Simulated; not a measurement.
Is this Ga3Ni2 structure a true minimum?

It was relaxed at this level from a cell as deposited in COD.

The calculation used an electronic-structure code, DFT PBE, scalar-relativistic, plane waves, PAW. Plane waves to 420 eV, a k mesh through Γ of 12×12×8 on the computed 5-atom cell and Gaussian smearing (0.10 eV); no spin polarisation.

The cell below (5 atoms, space group P-3m1 (No. 164)) is relaxed within its symmetry.

```xyz
5
Lattice="4.0770 0.0000 0.0000 -2.0385 3.5308 0.0000 0.0000 0.0000 4.9170" Properties=species:S:1:pos:R:3 pbc="T T T"
Ga    0.0000    0.0000    0.0000
Ga    0.0000    2.3539    3.1453
Ga    2.0385    1.1769    1.7717
Ni    0.0000    2.3539    0.6940
Ni    2.0385    1.1769    4.2229
```

For the test a repeat of it with 10 atoms (edges 4.08, 4.08, 9.83 Å) was strained at random (σ = 1.5 % a component), the atoms were moved at random (σ = 0.15 Å), and all was relaxed again on a coarse 6×6×2 mesh (in the run’s order of axes) with 0.20 eV smearing, with no symmetry imposed.

Trial moments died out on the coarse mesh, so the last step has no spin; another magnetic start might hold.

Q: Is the structure stable against such a distortion?

A: It returns, within 1 meV/atom of the unmoved cell on that mesh and with the same symmetry when read at 0.1 Å. No instability shows in this cell; modes of other wave vectors, which need another repeat, aren't tested.

Wall-clock times with 5 to 10 atoms in the input, where recorded: PBE single point (2 runs), 6.5 to 12 s each; PBE cell relaxation (2 runs), 75 s to 3.1 min each. They ran on one thread of Intel Xeon 6975P-C (Granite Rapids). Each time covers all that its run computed. The hosts were shared, and the program was a development build.
